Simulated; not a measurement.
Stoichiometric slabs of TiGe2 (Fddd (No. 70)), cut along different planes. They are 9 to 13 Å thick, cut from the relaxed bulk and then relaxed; γ is the mean of both faces, φ the top face's.

```
CELL_PARAMETERS angstrom
0.00000 4.36626 4.26296
2.49620 0.00000 4.26296
2.49620 4.36626 0.00000
ATOMIC_POSITIONS crystal
Ti 0.00000 0.00000 0.00000
Ti 0.25000 0.25000 0.25000
Ge 0.66833 0.66833 0.33167
Ge 0.33167 0.33167 0.66833
Ge 0.58167 0.58167 0.91833
Ge 0.91833 0.91833 0.58167
```

The calculation used an electronic-structure code, DFT PBEsol, scalar-relativistic, plane waves, PAW. Cutoff 420 eV, k spacing 0.19 to 0.25 Å⁻¹, dipole correction; spin where the bulk is magnetic.

| slab | cell (Å²) | γ as cut (J/m²) | γ relaxed (J/m²) | φ (eV) |
| --- | --- | --- | --- | --- |
| (010), TiGe2/TiGe2 | 21.3 | 1.82 | 1.76 | 4.13 |
| (010), TiGe2/TiGe2 | 21.3 | 1.82 | 1.77 | 4.11 |
| (101), Ge/Ge | 43.1 | 2.09 | 1.85 | 4.07 |

(1) Estimate γ for (100), TiGe2/TiGe2 (cell 37.2 Å², bulk gap 0.0 eV).

(2) Which of these faces must appear on a crystal's equilibrium shape?

Reconstructions weren't sought.

Answers

(1) 1.95 J/m² as cut and 1.78 J/m² relaxed, number 3 from the lowest of the 4.

(2) By Wulff's rule each face lies at a distance from the centre in proportion to its γ, so the lowest, (010), TiGe2/TiGe2 at 1.76 J/m², lies nearest and is sure to appear among those computed; areas also depend on angles and on how many equivalent faces there are.

Wall time of the runs, where recorded: PBEsol single point (7 runs, 6 to 36 atoms), 3.2 s to 2.9 min each on 2 to 4 threads; PBEsol cell relaxation (6 atoms), 6.5 min on one thread; PBEsol relaxation (4 runs, 15 to 36 atoms), 6.5 to 31 min each on 2 to 4 threads. They ran on various AMD EPYC, Arm Neoverse and Intel Xeon processors. This isn't a like-for-like benchmark. The hosts were shared, so the times are rough. The program was a development build.
